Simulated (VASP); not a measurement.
# ZrPbO3 (Pm-3m) in VASP: further runs, part 3 of 3

VASP 6.6.1. Earlier steps stand in the parts before.

### 4 Single point, PBE

File INCAR:

```
SYSTEM = ZrPbO3
  PREC = Accurate
  ENCUT = 450
  EDIFF = 1E-6
  ISMEAR = 0
  SIGMA = 0.05
  LREAL = .FALSE.
  LASPH = .TRUE.
  NELM = 100
  ALGO = Normal
  ISIF = 2
  LWAVE = .FALSE.
  LCHARG = .FALSE.
  GGA = PE
  ADDGRID = .TRUE.
```

File KPOINTS:

```
regular mesh
0
G
  5 5 5
  0 0 0
```

File POSCAR:

```
ZrPbO3
1.0
    4.2089330000      0.0000000000      0.0000000000
    0.0000000000      4.2089330000      0.0000000000
    0.0000000000      0.0000000000      4.2089330000
Pb Zr O
1 1 3
Direct
    0.4772510000      0.4813040000      0.5098640000
   -0.0003880000     -0.0291660000     -0.0014930000
    0.0280190000      0.4984680000      0.0064010000
    0.0267590000     -0.0067530000      0.4884570000
    0.4930280000     -0.0104420000      0.0017750000
```

Potentials or basis: VASP PAW PBE potentials, release 64 (Pb_d, Zr_sv, O).

Started as:

```bash
> cat potpaw_PBE.64/Pb_d/POTCAR potpaw_PBE.64/Zr_sv/POTCAR potpaw_PBE.64/O/POTCAR > POTCAR
> mpirun -np 1 vasp_std > vasp.out
```

OUTCAR:

```text
SYSTEM = ZrPbO3
   PREC = Accurate
   ENCUT = 450
   EDIFF = 1E-6
   ISMEAR = 0
   LREAL = .FALSE.
   LASPH = .TRUE.
   NELM = 100
   ISIF = 2
   GGA = PE

 Found     63 irreducible k-points:

 Following reciprocal coordinates:
            Coordinates               Weight
  0.000000  0.000000  0.000000      1.000000
  0.200000  0.000000  0.000000      2.000000
  0.000000  0.200000  0.000000      2.000000
  0.000000  0.000000  0.200000      2.000000
[... 250 lines left out ...]

 [... further k-points ...]
[... 5 lines left out ...]
  --------------------------------------------------------------------------------------
  -------------------------------------------------------------------------------------
  Total       -1.1405137     -0.5180425     -1.3791731      0.0272401      0.0308925     -0.0935733
  in kB      -24.5072762    -11.1316604    -29.6355723      0.5853323      0.6638167     -2.0106964
  external PRESSURE =     -21.7581697 kB  Pullay stress =       0.0000000 kB

 VOLUME and BASIS-vectors are now :
 -----------------------------------------------------------------------------
  energy-cutoff  :      450.00
  volume of cell :       74.56
      direct lattice vectors                 reciprocal lattice vectors
     4.208933000  0.000000000  0.000000000     0.237589907  0.000000000  0.000000000
     0.000000000  4.208933000  0.000000000     0.000000000  0.237589907  0.000000000
     0.000000000  0.000000000  4.208933000     0.000000000  0.000000000  0.237589907

 POSITION                                       TOTAL-FORCE (eV/Angst)
 -----------------------------------------------------------------------------------
      2.00872      2.02578      2.14598        -0.466959     -0.205462     -0.080280
      4.20730      4.08618      4.20265        -0.375167      0.848211     -0.131845
      0.11793      2.09802      0.02694        -0.096199     -0.979914     -0.255200
      0.11263      4.18051      2.05588        -0.104112      0.160859      0.724199
      2.07512      4.16498      0.00747         1.042438      0.176307     -0.256874
 -----------------------------------------------------------------------------------
    total drift:                               -0.000543      0.000220     -0.000152

  FREE ENERGIE OF THE ION-ELECTRON SYSTEM (eV)
  ---------------------------------------------------
  free  energy   TOTEN  =       -39.1336857713 eV

  energy  without entropy=      -39.1336857713  energy(sigma->0) =      -39.13368577
```

OSZICAR:

```text
N       E                     dE             d eps       ncg     rms          rms(c)
DAV:   1     0.512975895640E+03    0.51298E+03   -0.21442E+04  3276   0.173E+03
DAV:   2     0.893581873771E+01   -0.50404E+03   -0.49104E+03  3838   0.488E+02
DAV:   3    -0.446521472727E+02   -0.53588E+02   -0.51833E+02  3958   0.168E+02
DAV:   4    -0.477294184775E+02   -0.30773E+01   -0.30724E+01  5816   0.367E+01
DAV:   5    -0.477785937067E+02   -0.49175E-01   -0.49154E-01  4158   0.410E+00    0.285E+01
DAV:   6    -0.393293750573E+02    0.84492E+01   -0.55219E+01  4238   0.470E+01    0.121E+01
DAV:   7    -0.391903618043E+02    0.13901E+00   -0.41115E+00  4378   0.125E+01    0.766E+00
DAV:   8    -0.391388699772E+02    0.51492E-01   -0.49874E-01  4914   0.663E+00    0.836E-01
DAV:   9    -0.391327424432E+02    0.61275E-02   -0.11284E-01  5032   0.243E+00    0.400E-01
DAV:  10    -0.391334565954E+02   -0.71415E-03   -0.89336E-03  4908   0.957E-01    0.238E-01
DAV:  11    -0.391336862872E+02   -0.22969E-03   -0.21834E-03  4854   0.411E-01    0.387E-02
DAV:  12    -0.391336844410E+02    0.18462E-05   -0.18007E-04  4504   0.133E-01    0.194E-02
DAV:  13    -0.391336850208E+02   -0.57983E-06   -0.20532E-05  4770   0.371E-02    0.133E-02
DAV:  14    -0.391336857713E+02   -0.75050E-06   -0.45278E-06  3246   0.207E-02
   1 F= -.39133686E+02 E0= -.39133686E+02  d E =-.676209E-21
```

Wall time 69 s (1 thread of AMD EPYC 9R45 (Zen 5), shared host); peak memory 0.27 GiB.

These settings aren't checked as converged: the numbers below hold their error.

What came out:

- Free energy: -39.1337 eV
- Largest force: 1.088 eV/Å
- Band gap on the k mesh: 2.73 eV, indirect (least direct gap 3.04 eV)

Caveat: the cutoff is under 1.25 times the usual one of these potentials, so pressure, stress and relaxed cells hold a basis-set (Pulay) error; spin-orbit coupling is left out, which as a rule narrows the gap of such compounds by several tenths of an eV; an odd mesh through Γ misses points on the zone boundary, where band edges often lie.

### 5 Single point, PBE

INCAR, as its differences from that of step 4:

```diff
@@ -7,3 +7,3 @@
   LREAL = .FALSE.
-  LASPH = .TRUE.
+  LASPH = .FALSE.
   NELM = 100
@@ -14,2 +14,2 @@
   GGA = PE
-  ADDGRID = .TRUE.
+  ADDGRID = .FALSE.
```

KPOINTS is that of step 4.

File POSCAR:

```
ZrPbO3
1.0
    4.2089330000      0.0000000000      0.0000000000
    0.0000000000      4.2089330000      0.0000000000
    0.0000000000      0.0000000000      4.2089330000
Pb Zr O
1 1 3
Direct
    0.5000000000      0.5000000000      0.5000000000
    0.0000000000      0.0000000000      0.0000000000
    0.0000000000      0.5000000000      0.0000000000
    0.0000000000      0.0000000000      0.5000000000
    0.5000000000      0.0000000000      0.0000000000
```

Started as:

```bash
> cat potpaw_PBE.64/Pb_d/POTCAR potpaw_PBE.64/Zr_sv/POTCAR potpaw_PBE.64/O/POTCAR > POTCAR
> mpirun -np 1 vasp_std > vasp.out
```

Run time: 10 s. Hardware: 1 thread of AMD EPYC 9R45 (Zen 5), shared host; peak memory 0.14 GiB.

The run converged, but some of its settings lie outside the range that counts as converged, so its numbers aren't taken as properties of the crystal.

Results:

| Property | Result |
| --- | --- |
| Free energy | -39.2001 eV |
| Band gap on the k mesh | 2.78 eV, indirect (least direct gap 3.06 eV) |

Caveat: the cutoff is under 1.25 times the usual one of these potentials, so pressure, stress and relaxed cells hold a basis-set (Pulay) error; spin-orbit coupling is left out, which as a rule narrows the gap of such compounds by several tenths of an eV; an odd mesh through Γ misses points on the zone boundary, where band edges often lie.

### 6 Single point, PBE

INCAR is that of step 5.

KPOINTS is that of step 5.

File POSCAR:

```
ZrPbO3
1.0
    4.2089330000      0.0000000000      0.0000000000
    0.0000000000      4.2089330000      0.0000000000
    0.0000000000      0.0000000000      4.2089330000
Pb Zr O
1 1 3
Direct
    0.4772510000      0.4813040000      0.5098640000
   -0.0003880000     -0.0291660000     -0.0014930000
    0.0280190000      0.4984680000      0.0064010000
    0.0267590000     -0.0067530000      0.4884570000
    0.4930280000     -0.0104420000      0.0017750000
```

Potentials or basis: VASP PAW PBE potentials, release 64 (Pb_d, Zr_sv, O).

Started as:

```bash
> cat potpaw_PBE.64/Pb_d/POTCAR potpaw_PBE.64/Zr_sv/POTCAR potpaw_PBE.64/O/POTCAR > POTCAR
> mpirun -np 1 vasp_std > vasp.out
```

OUTCAR:

```text
SYSTEM = ZrPbO3
   PREC = Accurate
   ENCUT = 450
   EDIFF = 1E-6
   ISMEAR = 0
   LREAL = .FALSE.
   LASPH = .FALSE.
   NELM = 100
   ISIF = 2
   GGA = PE

 Found     63 irreducible k-points:

 Following reciprocal coordinates:
            Coordinates               Weight
  0.000000  0.000000  0.000000      1.000000
  0.200000  0.000000  0.000000      2.000000
  0.000000  0.200000  0.000000      2.000000
  0.000000  0.000000  0.200000      2.000000
  0.400000  0.000000  0.000000      2.000000
[... 250 lines left out ...]
 [... further k-points ...]
[... 5 lines left out ...]
  --------------------------------------------------------------------------------------
  -------------------------------------------------------------------------------------
  Total       -1.1361821     -0.5135662     -1.3761165      0.0267932      0.0308251     -0.0935072
  in kB      -24.4141997    -11.0354735    -29.5698932      0.5757294      0.6623686     -2.0092764
  external PRESSURE =     -21.6731888 kB  Pullay stress =       0.0000000 kB

 VOLUME and BASIS-vectors are now :
 -----------------------------------------------------------------------------
  energy-cutoff  :      450.00
  volume of cell :       74.56
      direct lattice vectors                 reciprocal lattice vectors
     4.208933000  0.000000000  0.000000000     0.237589907  0.000000000  0.000000000
     0.000000000  4.208933000  0.000000000     0.000000000  0.237589907  0.000000000
     0.000000000  0.000000000  4.208933000     0.000000000  0.000000000  0.237589907

 POSITION                                       TOTAL-FORCE (eV/Angst)
 -----------------------------------------------------------------------------------
      2.00872      2.02578      2.14598        -0.467084     -0.205469     -0.080159
      4.20730      4.08618      4.20265        -0.375946      0.849031     -0.131933
      0.11793      2.09802      0.02694        -0.095735     -0.980658     -0.255275
      0.11263      4.18051      2.05588        -0.103898      0.161084      0.724328
      2.07512      4.16498      0.00747         1.042663      0.176012     -0.256962
 -----------------------------------------------------------------------------------
    total drift:                                0.000519      0.000414     -0.000904

  FREE ENERGIE OF THE ION-ELECTRON SYSTEM (eV)
  ---------------------------------------------------
  free  energy   TOTEN  =       -39.1329640727 eV

  energy  without entropy=      -39.1329640727  energy(sigma->0) =      -39.13296407
```

OSZICAR:

```text
N       E                     dE             d eps       ncg     rms          rms(c)
DAV:   1     0.512975905951E+03    0.51298E+03   -0.21442E+04  3276   0.173E+03
DAV:   2     0.893583666315E+01   -0.50404E+03   -0.49104E+03  3838   0.488E+02
DAV:   3    -0.446521249835E+02   -0.53588E+02   -0.51833E+02  3958   0.168E+02
DAV:   4    -0.477293954232E+02   -0.30773E+01   -0.30724E+01  5816   0.367E+01
DAV:   5    -0.477785706812E+02   -0.49175E-01   -0.49154E-01  4158   0.410E+00    0.285E+01
DAV:   6    -0.393289681415E+02    0.84496E+01   -0.55216E+01  4238   0.470E+01    0.121E+01
DAV:   7    -0.391899980264E+02    0.13897E+00   -0.41133E+00  4386   0.125E+01    0.767E+00
DAV:   8    -0.391381422504E+02    0.51856E-01   -0.49726E-01  4890   0.663E+00    0.837E-01
DAV:   9    -0.391320041777E+02    0.61381E-02   -0.11277E-01  5054   0.243E+00    0.399E-01
DAV:  10    -0.391327336801E+02   -0.72950E-03   -0.89040E-03  4892   0.953E-01    0.238E-01
DAV:  11    -0.391329641060E+02   -0.23043E-03   -0.21533E-03  4900   0.408E-01    0.383E-02
DAV:  12    -0.391329629058E+02    0.12002E-05   -0.17912E-04  4496   0.132E-01    0.199E-02
DAV:  13    -0.391329633659E+02   -0.46013E-06   -0.20866E-05  4772   0.373E-02    0.130E-02
DAV:  14    -0.391329640727E+02   -0.70671E-06   -0.43440E-06  3228   0.198E-02
   1 F= -.39132964E+02 E0= -.39132964E+02  d E =-.608844E-21
```

Wall time 58 s (1 thread of AMD EPYC 9R45 (Zen 5), shared host); peak memory 0.2 GiB.

These settings aren't checked as converged: the numbers below hold their error.

What came out:

```yaml
Free_energy: -39.1330 eV
Largest_force: 1.088 eV/Å
Band_gap_on_the_k_mesh: 2.73 eV, indirect (least direct gap 3.04 eV)
```

Caveat: the cutoff is under 1.25 times the usual one of these potentials, so pressure, stress and relaxed cells hold a basis-set (Pulay) error; spin-orbit coupling is left out, which as a rule narrows the gap of such compounds by several tenths of an eV; an odd mesh through Γ misses points on the zone boundary, where band edges often lie.
